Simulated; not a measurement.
## SCF settings study, SnO

We look at SnO: an experimental structure (space group P4/nmm), with 4 atoms per cell. Sizeable forces remain on the atoms, so the positions aren't those of the computed minimum. Source: COD entry 7206470, which need not be the ambient phase.

```yaml
crystal:
  lattice:
    - [3.84940, 0.00000, 0.00000]
    - [0.00000, 3.84940, 0.00000]
    - [0.00000, 0.00000, 4.89400]
  atoms:
    - { symbol: Sn, position: [0.50000, 0.00000, 0.23770] }
    - { symbol: Sn, position: [0.00000, 0.50000, 0.76230] }
    - { symbol: O, position: [0.00000, 0.00000, 0.00000] }
    - { symbol: O, position: [0.50000, 0.50000, 0.00000] }
```

Site labels below count the atoms in this order, from 1.

Theory: DFT, r2SCAN, PAW, plane waves, scalar-relativistic in a development build ahead of 0.2.0.

```
Plane-wave cutoff : 500 eV
k-point mesh      : 5×5×4 (Γ-centred)
Occupations       : Fermi–Dirac smearing, 0.1 eV
Valence electrons : 40
Spin              : off
```

The starting density is a sum of atomic densities corrected by a trained network, so it is already close to self-consistency.

Gaps of semilocal functionals run low against measured ones.

Command:
```sh
dft run input.yaml --threads 2 --pin off --max-ram 5120MiB --backend cpu --events-out ev --progress --plain --runs-dir out
```

Machine: 2 threads of Arm Neoverse V2, on a shared host.

One run per row. The search for lower states is off throughout, and rows that name a mixer don't switch to direct minimisation unless they say so. “A, then B” is a new run with the settings A changed by B. Counts include iterations that the program adds to test a close or to solve more bands, and some failed runs stop two short of their limit.

```csv
settings,iteration limit,outcome,wall time (s),result against the default run
default SCF settings,default,converged in 7 iterations,3.2,reference
"Broyden, β 0.7, history 8, no preconditioner",70,converged in 7 iterations,2.7,the same free energy
"Broyden, β 0.7, preconditioner Kerker",70,converged in 8 iterations,2.8,the same free energy
"linear mixing, β 0.5, no preconditioner",70,converged in 51 iterations,12,the same free energy
"linear mixing, β 0.7, no preconditioner",70,not converged after 70 iterations,90,cycles
"linear mixing, β 0.7, no preconditioner, then mixing history raised to 8",70,converged in 7 iterations,2.8,the same free energy
"linear mixing, β 0.7, no preconditioner, then β lowered to 0.175",70,converged in 33 iterations,6.9,the same free energy
"linear mixing, β 0.7, no preconditioner, then Kerker preconditioner added",70,converged in 15 iterations,3.8,the same free energy
"linear mixing, β 0.7, no preconditioner, then a switch to direct minimisation allowed after 20 iterations, with a limit of 70",70,converged in 29 iterations,34,the same free energy
"Fermi–Dirac width 0.0005 eV, no switch to direct minimisation",70,converged in 7 iterations,2.7,"free energy shifted by +0.1 meV/atom, zero-width estimate shifted by -0.1 meV/atom, forces change by up to 0.004 eV/Å"
direct minimisation,150,converged in 6 iterations,8.1,the same free energy
"Broyden, β 0.9, history 4, no preconditioner",70,converged in 7 iterations,2.8,the same free energy
k-point mesh 3x3x2,70,converged in 8 iterations,1.8,"free energy shifted by -2.0 meV/atom, forces change by up to 0.040 eV/Å, pressure -3.2 GPa against -3.1"
1 band beyond the filled ones,70,converged in 7 iterations,2.8,the same free energy
"linear mixing, β 0.2, no preconditioner",70,converged in 29 iterations,5.9,the same free energy
```

With the default settings (MSR1 mixing, preconditioner Resta) the run converges, with a gap of 0.72 eV on the k-mesh. At the default threshold and band count the same state takes 6 iterations at best (“direct minimisation”) and 51 at worst (“linear mixing, β 0.5, no preconditioner”). 1 of 15 runs gave no result.
